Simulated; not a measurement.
A plane-wave DFT run (scalar-relativistic PAW potentials unless the input names others): input and command.

```yaml
crystal:
  lattice:
    - [2.8776396532, 0.0, 0.0]
    - [0.0, 2.8776396532, 0.0]
    - [0.0, 0.0, 3.2689262433]
  atoms:
    - { symbol: Mn, position: [0.5, 0.5, 0.5], spin: 3.08 }
    - { symbol: Ir, position: [0.0, 0.0, 0.0] }
basis:
  ecutwfc: 420
kpoints:
  mp_grid: { grid: [20, 20, 14] }
hamiltonian:
  xc: pbe
scf:
  occupations: { method: gaussian, width: 0.15 }
  max_iter: 75
output:
  forces: true
  eigenvalues: true
  stress: true
magnetization:
  Spin_polarized: true
```

```bash
dft run input.yaml --threads 1 --pin off --max-ram 2560MiB --backend cpu --events-out ev --progress --plain --runs-dir out
```

What will the program do with this input?

The program refuses it, because of a misspelt key (the key magnetization.spin_polarized typed as Spin_polarized). With the key spelt rightly it is accepted.

Abridged log:
```
Error: YAML parse error: error: line 23 column 3: unknown field `Spin_polarized`, expected one of spin_polarized, noncollinear, spin_orbit, initial_magnetization, per_species, retry_lost_moments, magnetic_field, spin_locking, spin_spiral
  --> <input>:23:3
   |
21 |   stress: true
22 | magnetization:
23 |   Spin_polarized: true
   |   ^ unknown field `Spin_polarized`, expected one of spin_polarized, noncollinear, spin_orbit, initial_magnetization, per_species, retry_lost_moments, magnetic_field, spin_locking, spin_spiral
```